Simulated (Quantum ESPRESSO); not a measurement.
# BaO2: equation of state with LDA

BaO2:

```
Ba O
1.0
    -1.90080    1.90080    3.38930
     1.90080   -1.90080    3.38930
     1.90080    1.90080   -3.38930
Ba O
1 2
Cartesian
  0.0000 0.0000 0.0000
  0.0000 0.0000 4.1302
  0.0000 0.0000 2.6484
```

| Quantity | Value |
| --- | --- |
| Program | Quantum ESPRESSO 7.5 |
| Task | equation of state |
| Functional | LDA |
| Potentials or basis | GBRV 1.5 LDA |
| Cutoff | 612 eV |
| Density cutoff | 4898 eV |
| k mesh | 10 × 10 × 10 |
| Occupations | fermi-dirac, width 0.05 eV |
| Spin | no spin polarisation |

```yaml
Equilibrium_volume: 15.74 Å³/atom
Bulk_modulus_at_fixed_shape_and_positions: 103 GPa
Pressure_derivative_of_the_bulk_modulus: 4.7
```

Energy against volume, from the lowest point:
| volume (Å³/atom) | energy (meV/atom) |
| --- | --- |
| 15.348 | 3.20 |
| 15.674 | 0.00 |
| 16.001 | 1.27 |
| 16.328 | 6.47 |
| 16.654 | 15.23 |
| 16.981 | 27.09 |
| 17.307 | 41.73 |

All runs of the series together: 110 s on 2 threads of Intel(R) Xeon(R) 6975P-C (Granite Rapids), on a shared host.

Caveat: the cell was scaled at fixed shape and fractional positions, which overstates the stiffness of a crystal with free parameters, most of all of layers and chains. Spin-orbit coupling is left out, which matters for the levels of Ba.
